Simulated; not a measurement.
**Energy landscape near a ZnPd structure**

These are results of DFT PBE, scalar-relativistic, plane waves, PAW, not measurements.

Settings: cutoff 420 eV, Γ-centred mesh 12×12×12 on the computed 2-atom cell, Gaussian smearing of 0.10 eV; no spin polarisation.

Reference cell:

```xyz
2
Lattice="2.8991 0.0000 0.0000 0.0000 2.8991 0.0000 0.0000 0.0000 3.3460" Properties=species:S:1:pos:R:3 pbc="T T T"
Zn    1.4496    1.4496    1.6730
Pd    0.0000    0.0000    0.0000
```

Each variant moves atoms of this cell by the vectors given, if any (Å), and then applies a symmetric strain (tensor components, Cartesian axes). The reference cell isn't relaxed at this level. Energies are per atom at zero smearing, counted from the lowest variant. Pressure is positive in compression.

1. no strain; moves: Pd2 (0.006, 0.041, 0.016)
2. no strain; moves: Zn1 (-0.028, -0.022, 0.027)
3. no strain; moves: Zn1 (-0.149, 0.010, -0.012)

```
variant  ΔE (meV/atom) P (GPa) largest force (eV/Å) gap on mesh (eV) space group
      1              ?        ?                     ?                 ?            ?
      2            0.2     3.98                  0.25                 0           P1
      3           24.0     5.08                  0.71                 0           P1
```

Problem. Give the withheld rows.

Solution.
| variant | ΔE (meV/atom) | P (GPa) | largest force (eV/Å) | gap on mesh (eV) | space group |
| --- | --- | --- | --- | --- | --- |
| 1 | 0.0 | 3.96 | 0.23 | 0 | P1 |

Timing: 3 timed runs behind this (PBE single point; inputs of 2 atoms) took 42 to 52 s of wall time each, on one thread (processor not recorded). Launch command: `dft run input.yaml --threads 1 --pin off --max-ram 1331MiB --backend cpu --events-out ev --progress --plain --runs-dir out`. The program was a development build.
